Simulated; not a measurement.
A plane-wave DFT run (scalar-relativistic PAW potentials unless the input names others): input and command.

```yaml
crystal:
  lattice:
    - [2.9020758515, 0.0, 0.0]
    - [-1.4510379258, 2.5132714111, 0.0]
    - [0.0, 0.0, 26.8476750517]
  atoms:
    - { symbol: Ag, position: [0.6666666667, 0.3333333333, 0.2793537983] }
    - { symbol: Ag, position: [0.3333333333, 0.6666666667, 0.367612279] }
    - { symbol: Ag, position: [0.0, 0.0, 0.4558707597] }
    - { symbol: Ag, position: [0.6666666667, 0.3333333333, 0.5441292403] }
    - { symbol: Ag, position: [0.3333333333, 0.6666666667, 0.632387721] }
    - { symbol: Ag, position: [0.0, 0.0, 0.7206462017] }
basis:
  ecutwfc: 500
kpoints:
  mp_grid: { grid: [12, 12, 1] }
hamiltonian:
  xc: r2scan
scf:
  max_iter: 60
output:
  forces: true
  eigenvalues: true
  stress: true
efield:
  axis: 3
  dipole_correction: true
  ramp_width: 0.04
```

```bash
dft run input.yaml --threads 2 --pin off --max-ram 5120MiB --backend cpu --events-out ev --progress --plain --runs-dir out
```

Question: Will this input run?

Answer: The program refuses it, because of no occupation method (scf.occupations: {"method": "gaussian", "width": 0.1} → not typed). With the sound run's settings it is accepted.

Abridged log:
```
Error: YAML parse error: `scf.occupations.method` is required: fixed only where the cell keeps a band gap throughout the run, explicit beside scf.occupations.values (under evaluate: without them), else a smearing such as fermi_dirac (scf.occupations.width is optional; its entry in the input reference gives the default)
```